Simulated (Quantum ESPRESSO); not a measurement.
# TaS2 (R3m) in Quantum ESPRESSO: reference runs

Reference runs on TaS2: the cell as given and a disturbed copy.

All numbers are computed with Quantum ESPRESSO 7.5; they aren't measurements. Logs are shortened: lines on timing, memory, paths and dates and some standing lists are left out, and cuts for length are marked.

## 1. The structure

The structure is trigonal, space group R3m (No. 160). The conventional cell has a = 3.338 Å, b = 3.338 Å, c = 18.985 Å, α = 90.00°, β = 90.00°, γ = 120.00°. Ta (site symmetry 3m) has 6 S at 2.47 Å as nearest neighbours. S (site symmetry 3m) has 3 Ta at 2.47 Å as nearest neighbours. S (site symmetry 3m) is surrounded by 3 Ta at 2.47 Å.

Measurements of this composition are mostly on another form, of space group No. 194.

## 2. Single point, PBE

pw.in reads:

```
&CONTROL
  calculation = 'scf'
  prefix = 'pwscf'
  outdir = './tmp'
  pseudo_dir = './pseudo'
  tprnfor = .true.
  tstress = .true.
  disk_io = 'low'
/
&SYSTEM
  ibrav = 0
  nat = 3
  ntyp = 2
  ecutwfc = 55
  ecutrho = 440
  nbnd = 19
  occupations = 'smearing'
  smearing = 'fd'
  degauss = 0.00367493
/
&ELECTRONS
  conv_thr = 6d-10
  electron_maxstep = 120
  mixing_beta = 0.5
/
ATOMIC_SPECIES
Ta   180.9479 Ta_pbe_v1.uspp.F.UPF
S     32.0600 s_pbe_v1.4.uspp.F.UPF
CELL_PARAMETERS angstrom
   1.6688130158    0.9634896439    6.3284135830
  -1.6688130158    0.9634896439    6.3284135830
   0.0000000000   -1.9269792878    6.3284135830
ATOMIC_POSITIONS crystal
Ta     0.1667489900    0.1667489900    0.1667489900
S      0.4184459300    0.4184459300    0.4184459300
S      0.5818050800    0.5818050800    0.5818050800
K_POINTS automatic
9 9 9 0 0 0
```

pp_density.in reads:

```
&INPUTPP
  prefix = 'pwscf'
  outdir = './tmp'
  filplot = 'density.dat'
  plot_num = 0
/
&PLOT
  nfile = 1
  filepp(1) = 'density.dat'
  iflag = 3
  output_format = 6
  fileout = 'density.cube'
/
```

pp_potential.in reads:

```
&INPUTPP
  prefix = 'pwscf'
  outdir = './tmp'
  filplot = 'potential.dat'
  plot_num = 11
/
&PLOT
  nfile = 1
  filepp(1) = 'potential.dat'
  iflag = 3
  output_format = 6
  fileout = 'potential.cube'
/
```

Potentials or basis: SSSP 1.3 efficiency PBE.

The run is started by

```
OMP_NUM_THREADS=1 pw.x -in pw.in > pw.out
OMP_NUM_THREADS=1 pp.x -in pp_density.in > pp_density.out
OMP_NUM_THREADS=1 pp.x -in pp_potential.in > pp_potential.out
```

pw.out:

```text
This program is part of the open-source Quantum ESPRESSO suite
     for quantum simulation of materials; please cite
         "P. Giannozzi et al., J. Phys.:Condens. Matter 21 395502 (2009);
         "P. Giannozzi et al., J. Phys.:Condens. Matter 29 465901 (2017);
         "P. Giannozzi et al., J. Chem. Phys. 152 154105 (2020);
     in publications or presentations arising from this work. More details at

     Message from routine setup:
     using ibrav=0 with symmetry is DISCOURAGED, use correct ibrav instead

     G-vector sticks info
     --------------------
     sticks:   dense  smooth     PW     G-vecs:    dense   smooth      PW
     Sum        2669    1331    433                64159    22671    4233

     Using Slab Decomposition

     bravais-lattice index     =            0
     lattice parameter (alat)  =      12.5011  a.u.
     unit-cell volume          =     412.0002 (a.u.)^3
     number of atoms/cell      =            3
     number of atomic types    =            2
     number of electrons       =        25.00
     number of Kohn-Sham states=           19
     kinetic-energy cutoff     =      55.0000  Ry
     charge density cutoff     =     440.0000  Ry
     scf convergence threshold =      6.0E-10
     mixing beta               =       0.5000
     number of iterations used =            8  plain     mixing
     Exchange-correlation=  SLA  PW   PBX  PBC
                           (   1   4   3   4   0   0   0)

     celldm(1)=  12.501087  celldm(2)=   0.000000  celldm(3)=   0.000000
     celldm(4)=   0.000000  celldm(5)=   0.000000  celldm(6)=   0.000000

     crystal axes: (cart. coord. in units of alat)
               a(1) = (   0.252266   0.145646   0.956634 )
               a(2) = (  -0.252266   0.145646   0.956634 )
               a(3) = (   0.000000  -0.291292   0.956634 )

     reciprocal axes: (cart. coord. in units 2 pi/alat)
               b(1) = (  1.982035  1.144328  0.348444 )
               b(2) = ( -1.982035  1.144328  0.348444 )
               b(3) = (  0.000000 -2.288656  0.348444 )

     PseudoPot. # 1 for Ta read from file:
     Ta_pbe_v1.uspp.F.UPF
     Pseudo is Ultrasoft + core correction, Zval = 13.0
     Generated by new atomic code, or converted to UPF format
     Using radial grid of  921 points,  7 beta functions with:
                l(1) =   0
                l(2) =   0
                l(3) =   1
                l(4) =   1
                l(5) =   2
                l(6) =   2
                l(7) =   3
     Q(r) pseudized with  6 coefficients,  rinner =    1.300   1.300   1.300
                                                       1.300   1.300   1.300
                                                       1.300

     PseudoPot. # 2 for S  read from file:
     s_pbe_v1.4.uspp.F.UPF
     Pseudo is Ultrasoft + core correction, Zval =  6.0
     Generated by new atomic code, or converted to UPF format
     Using radial grid of  907 points,  6 beta functions with:
                l(1) =   0
                l(2) =   0
                l(3) =   1
                l(4) =   1
                l(5) =   2
                l(6) =   2
     Q(r) pseudized with  8 coefficients,  rinner =    1.300   1.300   1.300
                                                       1.300   1.300

     atomic species   valence    mass     pseudopotential
     Ta               13.00   180.94790     Ta( 1.00)
     S                 6.00    32.06000     S ( 1.00)

      6 Sym. Ops. (no inversion) found

   Cartesian axes

     site n.     atom                  positions (alat units)
         1        Ta     tau(   1) = (  -0.0000000  -0.0000000   0.4785534  )
         2        S      tau(   2) = (   0.0000000   0.0000000   1.2008992  )
         3        S      tau(   3) = (  -0.0000000   0.0000000   1.6697240  )

     number of k points=    85  Fermi-Dirac smearing, width (Ry)=  0.0037
                       cart. coord. in units 2pi/alat
        k(    1) = (   0.0000000   0.0000000   0.0000000), wk =   0.0027435
        k(    2) = (   0.0000000  -0.2542952   0.0387160), wk =   0.0164609
        k(    3) = (   0.0000000  -0.5085903   0.0774320), wk =   0.0164609
        k(    4) = (   0.0000000  -0.7628855   0.1161480), wk =   0.0164609
        k(    5) = (   0.0000000  -1.0171807   0.1548639), wk =   0.0164609
        k(    6) = (  -0.2202261  -0.1271476   0.0774320), wk =   0.0164609
[... 77 lines left out ...]
        k(   84) = (   0.0000000   0.0000000   0.4645918), wk =   0.0054870
        k(   85) = (   0.0000000   2.0343613   0.1548639), wk =   0.0164609

     Dense  grid:    64159 G-vectors     FFT dimensions: (  90,  90,  90)

     Smooth grid:    22671 G-vectors     FFT dimensions: (  60,  60,  60)

     Initial potential from superposition of free atoms

     starting charge      24.9988, renormalised to      25.0000

     negative rho (up, down):  9.403E-02 0.000E+00
     Starting wfcs are   21 randomized atomic wfcs

     Self-consistent Calculation

     iteration #  1     ecut=    55.00 Ry     beta= 0.50
     Davidson diagonalization with overlap
     ethr =  1.00E-02,  avg # of iterations =  4.8

     Threshold (ethr) on eigenvalues was too large:
     Diagonalizing with lowered threshold

     Davidson diagonalization with overlap
     ethr =  5.29E-04,  avg # of iterations =  1.7

     negative rho (up, down):  9.650E-02 0.000E+00

     total energy              =    -190.27739773 Ry
     estimated scf accuracy    <       0.13836531 Ry

     iteration #  2     ecut=    55.00 Ry     beta= 0.50
     Davidson diagonalization with overlap
     ethr =  5.53E-04,  avg # of iterations =  2.1

     negative rho (up, down):  9.751E-02 0.000E+00

     total energy              =    -190.28730352 Ry
     estimated scf accuracy    <       0.09168118 Ry

     iteration #  3     ecut=    55.00 Ry     beta= 0.50
     Davidson diagonalization with overlap
     ethr =  3.67E-04,  avg # of iterations =  2.5

     negative rho (up, down):  9.854E-02 0.000E+00

     total energy              =    -190.30904485 Ry
     estimated scf accuracy    <       0.02520564 Ry

     iteration #  4     ecut=    55.00 Ry     beta= 0.50
     Davidson diagonalization with overlap
     ethr =  1.01E-04,  avg # of iterations =  2.4

     negative rho (up, down):  9.966E-02 0.000E+00

     total energy              =    -190.31214522 Ry
     estimated scf accuracy    <       0.00085078 Ry

     iteration #  5     ecut=    55.00 Ry     beta= 0.50
     Davidson diagonalization with overlap
     ethr =  3.40E-06,  avg # of iterations =  7.3

     negative rho (up, down):  9.972E-02 0.000E+00

     total energy              =    -190.31226476 Ry
     estimated scf accuracy    <       0.00025619 Ry

     iteration #  6     ecut=    55.00 Ry     beta= 0.50
     Davidson diagonalization with overlap
     ethr =  1.02E-06,  avg # of iterations =  1.9
[... 15 lines left out ...]
     iteration #  8     ecut=    55.00 Ry     beta= 0.50
     Davidson diagonalization with overlap
     ethr =  9.11E-09,  avg # of iterations =  1.2

     negative rho (up, down):  9.976E-02 0.000E+00

     total energy              =    -190.31231038 Ry
     estimated scf accuracy    <       0.00000014 Ry

     iteration #  9     ecut=    55.00 Ry     beta= 0.50
     Davidson diagonalization with overlap
     ethr =  5.77E-10,  avg # of iterations =  2.3

     negative rho (up, down):  9.976E-02 0.000E+00

     total energy              =    -190.31231042 Ry
     estimated scf accuracy    <       0.00000001 Ry

     iteration # 10     ecut=    55.00 Ry     beta= 0.50
     Davidson diagonalization with overlap
     ethr =  4.20E-11,  avg # of iterations =  2.8

     negative rho (up, down):  9.976E-02 0.000E+00

     total energy              =    -190.31231043 Ry
     estimated scf accuracy    <          2.0E-09 Ry

     iteration # 11     ecut=    55.00 Ry     beta= 0.50
     Davidson diagonalization with overlap
     ethr =  7.81E-12,  avg # of iterations =  2.3

     negative rho (up, down):  9.976E-02 0.000E+00

     End of self-consistent calculation

          k = 0.0000 0.0000 0.0000 (  2861 PWs)   bands (ev):

   -59.1725 -25.6598 -25.5469 -25.5469  -5.2795  -3.4701   2.8687   6.3694
     6.3694   7.4819   7.4819   8.3491   9.6147  12.0673  12.0673  12.2887
    12.2887  13.4379  16.8003

          k = 0.0000-0.2543 0.0387 (  2854 PWs)   bands (ev):

   -59.1710 -25.6531 -25.5824 -25.5551  -5.1071  -3.4319   3.0853   5.8742
     6.5241   6.9535   7.2146   8.3918   9.5443  11.9002  12.1238  12.1820
    12.4274  14.2729  17.5098

          k = 0.0000-0.5086 0.0774 (  2857 PWs)   bands (ev):

   -59.1670 -25.6711 -25.6362 -25.5756  -4.6421  -3.3288   3.6121   4.9234
     6.0253   6.6681   6.9146   8.1168   9.0575  11.6894  12.0577  12.5824
    13.1299  15.7174  17.5543

          k = 0.0000-0.7629 0.1161 (  2853 PWs)   bands (ev):

   -59.1625 -25.7700 -25.6169 -25.5987  -4.0455  -3.1988   3.6238   4.5961
     5.1857   6.1808   7.3351   7.7558   8.5074  12.0976  12.1566  13.1665
    13.6860  15.6014  16.7857

          k = 0.0000-1.0172 0.1549 (  2826 PWs)   bands (ev):

   -59.1596 -25.8336 -25.6138 -25.6042  -3.5962  -3.1064   3.1275   4.5469
     4.9278   5.9091   7.5681   7.5806   8.5201  12.4234  12.6612  13.4091
    13.9315  14.4230  16.3433

          k =-0.2202-0.1271 0.0774 (  2850 PWs)   bands (ev):

   -59.1710 -25.6531 -25.5824 -25.5551  -5.1019  -3.4422   3.1113   5.8790
     6.5175   6.9348   7.2271   8.3103   9.5952  11.9185  12.1408  12.1419
    12.4443  14.2853  17.5339

          k =-0.2202-0.3814 0.1161 (  2851 PWs)   bands (ev):

   -59.1682 -25.6414 -25.6413 -25.5725  -4.7779  -3.3783   3.5201   5.1936
     6.3471   6.6609   6.7427   8.2114   9.2916  11.6440  12.0592  12.3059
    13.0936  15.5175  17.8929

          k =-0.2202-0.6357 0.1549 (  2850 PWs)   bands (ev):

   -59.1640 -25.7278 -25.6232 -25.6016  -4.2392  -3.2589   3.9355   4.5555
     5.4512   6.1964   6.9246   7.9294   8.7686  11.6453  12.2814  12.7566
    13.7859  16.3840  17.2692
[... 433 lines left out ...]
          k =-0.2202 1.9072 0.1161 (  2858 PWs)   bands (ev):

   -59.1682 -25.6414 -25.6413 -25.5725  -4.6534  -3.5828   4.2101   5.1597
     5.8636   6.6118   6.7165   7.6640   9.3588  11.8694  12.0478  12.4962
    13.1320  15.8323  17.6054

          k =-0.2202 1.6529 0.1549 (  2838 PWs)   bands (ev):

   -59.1640 -25.7278 -25.6232 -25.6016  -4.1326  -3.4093   4.2171   4.8597
     5.2254   6.0047   6.8686   7.5588   8.7348  11.9055  12.4026  12.6657
    13.8613  16.3213  17.7251

          k = 1.5416 0.8900-0.1936 (  2852 PWs)   bands (ev):

   -59.1670 -25.6711 -25.6362 -25.5756  -4.5075  -3.5419   4.3179   4.9369
     5.5746   6.7148   6.8738   7.3774   9.1069  11.9332  12.2695  12.4782
    13.2543  16.1358  17.4098

          k = 0.0000 0.0000 0.4646 (  2848 PWs)   bands (ev):

   -59.1725 -25.6598 -25.5469 -25.5469  -5.1351  -3.7455   3.6582   6.3521
     6.3521   6.6109   7.5157   7.5157  10.4233  12.1209  12.1209  12.1945
    12.1945  13.7161  17.0620

          k = 0.0000 2.0344 0.1549 (  2850 PWs)   bands (ev):

   -59.1710 -25.6531 -25.5824 -25.5551  -4.9609  -3.6963   3.8882   5.8516
     6.2324   6.5022   7.2514   7.5532   9.9903  12.0439  12.0750  12.2918
    12.4989  14.5499  17.7891

     the Fermi energy is     8.8496 ev

!    total energy              =    -190.31231043 Ry
     estimated scf accuracy    <          1.1E-10 Ry
     smearing contrib. (-TS)   =      -0.00142057 Ry
     internal energy E=F+TS    =    -190.31088986 Ry

     The total energy is F=E-TS. E is the sum of the following terms:
     one-electron contribution =     -72.75385774 Ry
     hartree contribution      =      45.19675323 Ry
     xc contribution           =     -59.17533389 Ry
     ewald contribution        =    -103.57845147 Ry

     convergence has been achieved in  11 iterations

     negative rho (up, down):  9.976E-02 0.000E+00

     Forces acting on atoms (cartesian axes, Ry/au):

     atom    1 type  1   force =     0.00000000    0.00000000   -0.00014213
     atom    2 type  2   force =     0.00000000    0.00000000   -0.00721065
     atom    3 type  2   force =     0.00000000    0.00000000    0.00735278

     Total force =     0.010299     Total SCF correction =     0.000022

     Computing stress (Cartesian axis) and pressure

     negative rho (up, down):  9.976E-02 0.000E+00
          total   stress  (Ry/bohr**3)                   (kbar)     P=       13.88
   0.00005565  -0.00000000  -0.00000000            8.19       -0.00       -0.00
   0.00000000   0.00005565   0.00000000            0.00        8.19        0.00
   0.00000000   0.00000000   0.00017181            0.00        0.00       25.27

=------------------------------------------------------------------------------=
   JOB DONE.
=------------------------------------------------------------------------------=
```

Run time: 4.8 min. Hardware: 1 thread of Arm Neoverse V1, shared host; peak memory 0.53 GiB.

What came out:

```yaml
Free_energy: -2589.3309 eV
Pressure: 1.4 GPa
Largest_force: 0.189 eV/Å
Band_gap_on_the_k_mesh: none (metal or under the smearing width)
```

Forces in eV/Å, atoms in the order of the input:
```
Ta   0.000  0.000 -0.004
S    0.000  0.000 -0.185
S    0.000  0.000  0.189
```

The run has no spin-orbit coupling, so splittings on Ta are missing.

(Part 1 of 2 ends here.)
